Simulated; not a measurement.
**LiIn: stress in a strained cell**

LiIn is deformed so: equal xy, yz and zx engineering shear strains of -1.5 %. What stress and forces result, by LAPW, PAW and all-electron datasets made for the crystal?

Program: an electronic-structure code. Level of theory: DFT PBE, scalar-relativistic. These are calculated values, not measurements.

## 1. The system as given

Symmetry: Fd-3m, No. 227, cubic system. Conventional cell: a = 6.786 Å, b = 6.786 Å, c = 6.786 Å, α = 90.00°, β = 90.00°, γ = 90.00°. Li (site symmetry -43m) has 4 Li at 2.94 Å and 4 In at 2.94 Å as nearest neighbours. In (site symmetry -43m) has 4 Li at 2.94 Å and 4 In at 2.94 Å as nearest neighbours.

As a file:

```cif
data_structure
_symmetry_space_group_name_H-M 'Fd-3m:1'
_symmetry_Int_Tables_number 227
_cell_length_a 6.7860
_cell_length_b 6.7860
_cell_length_c 6.7860
_cell_angle_alpha 90.000
_cell_angle_beta 90.000
_cell_angle_gamma 90.000
_cell_volume 312.49
loop_
_atom_site_label
_atom_site_type_symbol
_atom_site_symmetry_multiplicity
_atom_site_Wyckoff_symbol
_atom_site_fract_x
_atom_site_fract_y
_atom_site_fract_z
_atom_site_occupancy
Li1 Li 8 b 0.00000 0.00000 0.50000 1
In1 In 8 a 0.50000 0.00000 0.50000 1
```

The file gives the conventional cell by its symmetry; the runs use the cell typed in the input.

Atoms are numbered in the order of the input: Li1, Li2, In3, In4.

## 2. After the deformation

Space group Fd-3m before, R-3m after.

## 3. All-electron LAPW

File input.yaml:

```yaml
crystal:
  lattice:
    - [-0.050895, 3.3675525, 3.3675525]
    - [3.3675525, -0.050895, 3.3675525]
    - [3.3675525, 3.3675525, -0.050895]
  atoms:
    - { symbol: Li, position: [0.0, 0.0, 0.0] }
    - { symbol: Li, position: [0.25, 0.25, 0.25] }
    - { symbol: In, position: [0.5, 0.5, 0.5] }
    - { symbol: In, position: [0.75, 0.75, 0.75] }
kpoints:
  mp_grid: { grid: [9, 9, 9] }
scf:
  occupations: { method: fermi_dirac, width: 0.03 }
hamiltonian:
  xc: pbe
  pseudopotentials: { kind: all_electron, lapw: { basis_error: 0.001 } }
output:
  forces: true
  stress: true
  eigenvalues: true
```

Command:

```bash
> dft run input.yaml --threads 1 --pin off --max-ram 4096MiB --backend cpu --events-out ev --progress --plain --runs-dir out
```

Standard output, cut to the lines that bear on the results:

```text
LAPW: plane waves up to 7.915 Å⁻¹, error target 1.0e-3 eV per atom; small_component_spin mean_spin; Li in spheres of 1.447 Å, 3 of its electrons in bands, Dirac shells []; In in spheres of 1.447 Å, 21 of its electrons in bands, Dirac shells []
[...]
Pseudopotentials: kind: all_electron
Pseudopotential: Li, LAPW, valence charge 3, Koelling and Harmon's equation, gaussian nucleus
Pseudopotential: In, LAPW, valence charge 21, Koelling and Harmon's equation, gaussian nucleus
Functional definition: PBE
[...]
Crystal: 4 atoms, lattice volume = 78.110 Å³
Basis set: ecut = 238.70252880652424 eV, 633 PW (Γ), exchange–correlation at level 2
Bands: 29, of which v1, the nominal top of the filled ones, is band 24 counted from 1 (23 counted from 0)
Symmetry: 12 space group operations
Space group: R-3m (ITA 166), of the structure as read, at distance tolerance 4.3e-5 Å
k-points: 85 of 729
[...]
SCF iter   1: F=—  HF=-320502.535669 eV  |F-HF|=—  |Δ(HF+E_count)|=         —  Δρ=1.10e-2  dr2=7.25e-2  ethr=1.51e-4  ⟨swp⟩=3.0  Hψ=16930  notcnv=0
[...]
the basis was enlarged: its passes take 140.3 KiB over the memory plan, 1 of 1 planned eigensolver slots
[...]
SCF iter   9: F=-320502.371561 eV  HF=-320502.371561 eV  |F-HF|=1.40e-8  |Δ(HF+E_count)|=   2.99e-8  Δρ=3.12e-6  dr2=1.57e-8  ethr=2.26e-10  ⟨swp⟩=2.2  Hψ=6932  notcnv=0
[...]
SCF converged after 9 iterations
Free energy (F): -320502.371561 eV
[...]
E sigma→0 (E₀):  -320502.370136 eV
Entropy (-TS):   -0.002849 eV (-0.712 meV/atom)
Fermi energy:    10.677678 eV
[...]
--- Forces (eV/Å), atoms counted from 1 ---
  atom   1  Li     0.00484840     0.00484840     0.00484840
  atom   2  Li    -0.00484840    -0.00484840    -0.00484840
  atom   3  In    -0.05519989    -0.05519989    -0.05519989
  atom   4  In     0.05519989     0.05519989     0.05519989
[...]
--- Stress (GPa, compression-positive) ---
        1.873492       0.438350       0.438350
        0.438350       1.873492       0.438350
        0.438350       0.438350       1.873492
  P = ⅓ Tr σ = 1.8735 GPa (18.735 kbar)
--- Band table (eV; the first three rows and the last of 85) ---
[...]
```

Wall time 39 s (1 thread of Intel Xeon at 2.70GHz, shared host); peak memory 0.62 GiB.

Read from it: pressure 1.87 GPa; no gap; largest force 0.096 eV/Å.

## 4. PAW with frozen cores

input.yaml, as its differences from that of step 3:

```diff
@@ -16,3 +16,3 @@
   xc: pbe
-  pseudopotentials: { kind: all_electron, lapw: { basis_error: 0.001 } }
+  pseudopotentials: { kind: paw }
 output:
@@ -21 +21,6 @@
   eigenvalues: true
+  efg: { contact_densities: true }
+  write_density: true
+  write_potential: true
+  elf: true
+  volumetric_format: npy
```

Command:

```bash
> dft run input.yaml --threads 1 --pin off --max-ram 4096MiB --backend cpu --events-out ev --progress --plain --runs-dir out
```

Standard output:

```text
In: output.efg is read without spin–orbit coupling, which moves field gradients at and beside such atoms by some per cent and up to a factor of two; PAW files take it under magnetization.noncollinear and magnetization.spin_orbit
Engine: dft
Pseudopotentials: kind: paw
Pseudopotential: Li, paw, valence charge 3, recommended cutoff 420 eV (normal)
Pseudopotential: In, paw, valence charge 13, recommended cutoff 420 eV (normal)
[... 1 set-up line as earlier in the session ...]
  parameter kappa = 0.804
  parameter beta = 0.06672455060314922
  exchange = pbe_x(kappa = kappa, mu = beta*pi^2/3)
  correlation = pbe_c(beta = beta)
Crystal: 4 atoms, lattice volume = 78.110 Å³
Basis set: ecut = 420 eV, 1465 PW (Γ), exchange–correlation on 64×64×64 points (8 copies of the dense FFT grid, shifted against one another)
Bands: 20, of which v1, the nominal top of the filled ones, is band 16 counted from 1 (15 counted from 0)
[... 2 set-up lines as earlier in the session ...]
k-points: 85 of 729
Non-local potential: Li, projectors of the file, l = 0: 3, l = 1: 2, l = 2: 1
Non-local potential: In, projectors of the file, l = 0: 2, l = 1: 2, l = 2: 2, l = 3: 2
PAW form: soft (Blöchl's): semilocal exchange-correlation on the pseudo side does not see the compensation charge
PAW one-centre angular grid: Li, 110 points (default); XC on 64 Gauss nodes
PAW one-centre angular grid: In, 590 points (default); XC on 64 Gauss nodes
Initial density: superposition of atomic densities (neutral atoms: chi_scale 0, normalization atom), corrected by the library's trained network
Initial wavefunctions: pseudopotential atomic-orbital guess
Functional: x = pbe(κ = 0.804, μ = 0.2195149727645171), c = pbe(β = 0.06672455060314922)
SCF iter   1: F=—  HF=-11606.122738 eV  |F-HF|=—  |Δ(HF+E_count)|=         —  Δρ=1.80e-3  dr2=4.30e-3  ethr=1.77e-3  ⟨swp⟩=5.9  Hψ=8376  notcnv=0
preconditioner: auto → Kerker (q_TF=auto, 2.351 Å⁻¹)  [metal: Δε(μ)=0.011 eV  Ē_g=14.289 eV  σ=0.030 eV  W_gap=0.09  n_scr=14 (ndim 8)  ℏωp=22.2 eV  f_vac=0.000  D(μ)=1.01/eV (n_scr^D=0)]
SCF iter   2: F=—  HF=-11606.120246 eV  |F-HF|=—  |Δ(HF+E_count)|=   2.49e-3  Δρ=1.43e-3  dr2=3.01e-3  ethr=1.35e-5  ⟨swp⟩=2.0  Hψ=3350  notcnv=0
SCF iter   3: F=—  HF=-11606.119861 eV  |F-HF|=—  |Δ(HF+E_count)|=   3.85e-4  Δρ=5.82e-4  dr2=6.12e-4  ethr=9.40e-6  ⟨swp⟩=2.1  Hψ=1961  notcnv=0
SCF iter   4: F=—  HF=-11606.119666 eV  |F-HF|=—  |Δ(HF+E_count)|=   1.95e-4  Δρ=2.92e-4  dr2=4.67e-5  ethr=1.91e-6  ⟨swp⟩=2.0  Hψ=2032  notcnv=0
SCF iter   5: F=—  HF=-11606.119633 eV  |F-HF|=—  |Δ(HF+E_count)|=   3.28e-5  Δρ=4.21e-5  dr2=1.34e-6  ethr=1.46e-7  ⟨swp⟩=2.1  Hψ=2653  notcnv=0
SCF iter   6: F=—  HF=-11606.119634 eV  |F-HF|=—  |Δ(HF+E_count)|=   1.19e-7  Δρ=1.39e-5  dr2=1.21e-7  ethr=4.18e-9  ⟨swp⟩=2.2  Hψ=2119  notcnv=0
SCF iter   7: F=-11606.119634 eV  HF=-11606.119634 eV  |F-HF|=4.91e-10  |Δ(HF+E_count)|=   1.11e-8  Δρ=1.62e-6  dr2=1.98e-9  ethr=3.13e-10  ⟨swp⟩=7.4  Hψ=10042  notcnv=0
SCF 1 converged in 7 iterations: F = -11606.119634 eV  dr2 = 1.98e-9
SCF converged after 7 iterations
Free energy (F): -11606.119634 eV
Harris-Foulkes:  -11606.119634 eV  (|F-HF|=4.91e-10)
Internal energy: -11606.116786 eV  (E = F + TS)
E sigma→0 (E₀):  -11606.118210 eV
Entropy (-TS):   -0.002847 eV (-0.712 meV/atom)
Fermi energy:    8.531404 eV
--- Per-component energies (eV) ---
  E_band       = -251.704881
  E_kinetic    = 530.932430
  E_local      = -2712.339843  (includes V_loc(G=0)·N_el)
  E_nonlocal   = 665.285880
  E_hartree    = 1061.275235
  E_xc         = -453.549460
  E_vxc        = -228.328893  (∫ρ·V_xc dr)
  E_paw        = -8350.078436  (= ΣΔE_a)
  E_vpaw       = -629.802732  (= ΣTr[D̂ρ^β])
  E_aug_tail   = 0.000082  (compensation charges beyond the density's cutoff)
  E_ewald      = -2347.642674
  E_smearing   = -0.002847  (= −TS)
  E_closure    = -0.000000  (closes the sum)
  Σ components = -11606.119634   (vs F -11606.119634, Δ=0.00e0)
--- Forces (eV/Å), atoms counted from 1 ---
  atom   1  Li     0.00481875     0.00481875     0.00481875
  atom   2  Li    -0.00481875    -0.00481875    -0.00481875
  atom   3  In    -0.05530785    -0.05530785    -0.05530785
  atom   4  In     0.05530785     0.05530785     0.05530785
  max |Σ_I F_I| component: 3.47e-17 eV/Å
--- Stress (GPa, compression-positive) ---
        1.864795       0.438682       0.438682
        0.438682       1.864795       0.438682
        0.438682       0.438682       1.864795
  P = ⅓ Tr σ = 1.8648 GPa (18.648 kbar)
--- PAW observables at the nuclei: V_zz in 10²¹ V/m², potentials from the cell's mean, atoms counted from 1 ---
  atom   1  Li V_zz =    -0.007741   η = 0.0000   by run symmetry: allowed
            electrostatic potential = -169.976724 V   contact ρ = 94.447141 e/Å³
  atom   2  Li V_zz =    -0.007741   η = 0.0000   by run symmetry: allowed
            electrostatic potential = -169.976724 V   contact ρ = 94.447141 e/Å³
  atom   3  In V_zz =    -1.949709   η = 0.0000   by run symmetry: allowed
            electrostatic potential = -7936.968649 V   contact ρ = 1133029.234259 e/Å³
  atom   4  In V_zz =    -1.949709   η = 0.0000   by run symmetry: allowed
            electrostatic potential = -7936.968649 V   contact ρ = 1133029.234259 e/Å³
--- Band table (eV; the first three rows and the last of 85) ---
  k-point 0: bands = ["-39.0002", "-38.9813", "-6.7842", "-6.7389", "-6.7389", "-6.7039", "-6.7039", "-6.3535", "-6.3535", "-6.3191", "-6.2784", "-6.2784", "-0.7721", "9.0924", "9.1639", "9.1639", "9.2887", "9.5063", "9.5063", "9.7969"]
  k-point 1: bands = ["-38.9998", "-38.9817", "-6.7935", "-6.7559", "-6.7376", "-6.6873", "-6.6832", "-6.3595", "-6.3569", "-6.3331", "-6.2735", "-6.2678", "-0.6636", "7.2854", "8.6498", "8.7386", "9.2550", "10.1279", "10.2894", "11.1854"]
  k-point 2: bands = ["-38.9987", "-38.9828", "-6.8067", "-6.7740", "-6.7326", "-6.6591", "-6.6580", "-6.3680", "-6.3646", "-6.3543", "-6.2657", "-6.2541", "-0.3440", "5.5466", "8.1850", "8.2495", "8.9806", "10.3132", "10.3358", "11.7899"]
  k-point 84: bands = ["-38.9943", "-38.9871", "-6.8122", "-6.7908", "-6.7232", "-6.6141", "-6.6040", "-6.4014", "-6.4010", "-6.3774", "-6.2492", "-6.2373", "0.9923", "2.9652", "6.5096", "7.3104", "8.8456", "9.9403", "10.0603", "12.4367"]
```

It took 11 s on 1 thread of Intel Xeon at 2.70GHz, shared host; peak memory 0.48 GiB.

This run gives: pressure 1.86 GPa; no gap; largest force 0.096 eV/Å; Vzz Li1 -0.01 (η = 0.00), In3 -1.95 (η = 0.00) (10²¹ V/m²).

The fields are shown in the conventional cell of this run's space group, carried over from its grid by interpolation.

Density in a lattice plane of the grid's cell (edges 4.83 and 11.58 Å, at 0.000 of the third edge), which holds Li and In.

Ten even steps from '0' (0.05 e/Å³) to '9' (13.01 e/Å³):
```
0000000000
0000000000
0000000000
2100000001
9300000003
2100000001
0000000000
0000000000
2100000001
9400000004
2100000001
0000000000
0000000000
0000000000
6100000001
0000000000
0000000000
0000000000
0000000000
7100000001
```
Columns run along the first of these edges and rows up along the second, over one cell in 10 and 20 even steps from the bottom left corner. Atoms in the plane (fractional): Li at (0.00, 0.00), Li at (0.00, 0.25), In at (0.00, 0.50), In at (1.00, 0.75).

ELF in the same plane.

Ten even steps from ' ' (0.00) to '@' (1.00):
```
::  ..::------::..  
::------------------
::--====------====--
..::::====--====::::
    ::--==--==--::  
..::::----------::::
::--==--::..::--==--
::--==--::..::--==--
..::::----------::::
    ::--==--==--::  
..::::====--====::::
::--====------====--
::------------------
--  ..::------::..  
@@**  ----------  **
--  ..----------..  
  ..--==========--..
  ..--==========--..
--  ..----------..  
@@**  ----------  **
```
Columns run along the first of these edges and rows up along the second, over one cell in 10 and 20 even steps from the bottom left corner. Atoms in the plane (fractional): Li at (0.00, 0.00), Li at (0.00, 0.25), In at (0.00, 0.50), In at (1.00, 0.75).

Both are smooth fields of the valence electrons: close to the nuclei they are not physical.

The highest ELF values outside the cores: 0.46 between the atoms, 1.6 Å from In.

## 5. All-electron PAW on datasets made for the crystal

input.yaml, as its differences from that of step 4:

```diff
@@ -16,3 +16,3 @@
   xc: pbe
-  pseudopotentials: { kind: paw }
+  pseudopotentials: { kind: all_electron, datasets: crystal }
 output:
@@ -22,5 +22 @@
   efg: { contact_densities: true }
-  write_density: true
-  write_potential: true
-  elf: true
-  volumetric_format: npy
```

Command:

```bash
> dft run input.yaml --threads 1 --pin off --max-ram 4096MiB --backend cpu --events-out ev --progress --plain --runs-dir out
```

Standard output, cut to the lines that bear on the results:

```text
[...]
band count auto-derived: 19 (N_el = 28.0; filled up to band 14; 18 by the electrons, moments and atoms)
In: output.efg is read without spin–orbit coupling, which moves field gradients at and beside such atoms by some per cent and up to a factor of two; PAW files take it under magnetization.noncollinear and magnetization.spin_orbit
[...]
[... 1 set-up line as earlier in the session ...]
Pseudopotential: Li, paw, valence charge 1, recommended cutoff 240 eV (normal), Koelling and Harmon's equation, gaussian nucleus
Pseudopotential: In, paw, valence charge 13, recommended cutoff 240 eV (normal), Koelling and Harmon's equation, gaussian nucleus
[... 1 set-up line as earlier in the session ...]
[...]
Crystal: 4 atoms, lattice volume = 78.110 Å³
Basis set: ecut = 240 eV, 645 PW (Γ), exchange–correlation on 50×50×50 points (8 copies of the dense FFT grid, shifted against one another)
[...]
  P = ⅓ Tr σ = 1.8739 GPa (18.739 kbar)
--- PAW observables at the nuclei: V_zz in 10²¹ V/m², potentials from the cell's mean, atoms counted from 1 ---
  atom   1  Li V_zz =    -0.007986   η = 0.0000   by run symmetry: allowed
            electrostatic potential = -169.986618 V   contact ρ = 94.452562 e/Å³
  atom   2  Li V_zz =    -0.007986   η = 0.0000   by run symmetry: allowed
            electrostatic potential = -169.986618 V   contact ρ = 94.452562 e/Å³
  atom   3  In V_zz =    -1.942067   η = 0.0000   by run symmetry: allowed
            electrostatic potential = -7936.948569 V   contact ρ = 1132970.347983 e/Å³
  atom   4  In V_zz =    -1.942067   η = 0.0000   by run symmetry: allowed
            electrostatic potential = -7936.948569 V   contact ρ = 1132970.347983 e/Å³
--- Band table (eV; the first three rows and the last of 85) ---
  k-point 0: bands = ["-4.6346", "-4.5890", "-4.5890", "-4.5543", "-4.5543", "-4.2036", "-4.2036", "-4.1695", "-4.1287", "-4.1287", "1.3745", "11.2381", "11.3104", "11.3104", "11.4351", "11.6525", "11.6525"]
[...]
```

It took 15 s on 1 thread of Intel Xeon at 2.70GHz, shared host; peak memory 0.56 GiB.

In short: pressure 1.87 GPa; no gap; largest force 0.096 eV/Å; Vzz Li1 -0.01 (η = 0.00), In3 -1.94 (η = 0.00) (10²¹ V/m²).

## 6. Side by side

Stress (GPa, compression positive):

```tsv
method	xx	yy	zz	yz	xz	xy
LAPW	1.87	1.87	1.87	0.44	0.44	0.44
PAW	1.86	1.86	1.86	0.44	0.44	0.44
crystal datasets	1.87	1.87	1.87	0.44	0.44	0.44
```

Forces (eV/Å):

```tsv
atom	LAPW x	LAPW y	LAPW z	PAW x	PAW y	PAW z	crystal datasets x	crystal datasets y	crystal datasets z
Li1	0.005	0.005	0.005	0.005	0.005	0.005	0.005	0.005	0.005
Li2	-0.005	-0.005	-0.005	-0.005	-0.005	-0.005	-0.005	-0.005	-0.005
In3	-0.055	-0.055	-0.055	-0.055	-0.055	-0.055	-0.055	-0.055	-0.055
In4	0.055	0.055	0.055	0.055	0.055	0.055	0.055	0.055	0.055
```

| method | pressure (GPa) | largest force (eV/Å) | Vzz Li1 (10²¹ V/m²) | Vzz In3 (10²¹ V/m²) | SCF cycles, all passes | time |
| --- | --- | --- | --- | --- | --- | --- |
| LAPW | 1.87 | 0.096 | – | – | 9 | 39 s |
| PAW | 1.86 | 0.096 | -0.01 | -1.95 | 7 | 11 s |
| crystal datasets | 1.87 | 0.096 | -0.01 | -1.94 | 9 | 15 s |

## 7. What came out

| quantity | value |
| --- | --- |
| pressure | LAPW 1.87, PAW 1.86, crystal datasets 1.87 GPa |
| largest shear or deviatoric stress (LAPW) | 0.44 GPa |

What this shows: The largest part of the stress beyond the pressure is 0.44 GPa in size; the atoms are carried along and not relaxed. No run of the undeformed cell stands beside it, so the pressure holds what the given cell had before the change. PAW: stress within 0.01 GPa of LAPW, forces within 1 meV/Å. Crystal datasets: stress within 0.01 GPa of LAPW, forces within 1 meV/Å.
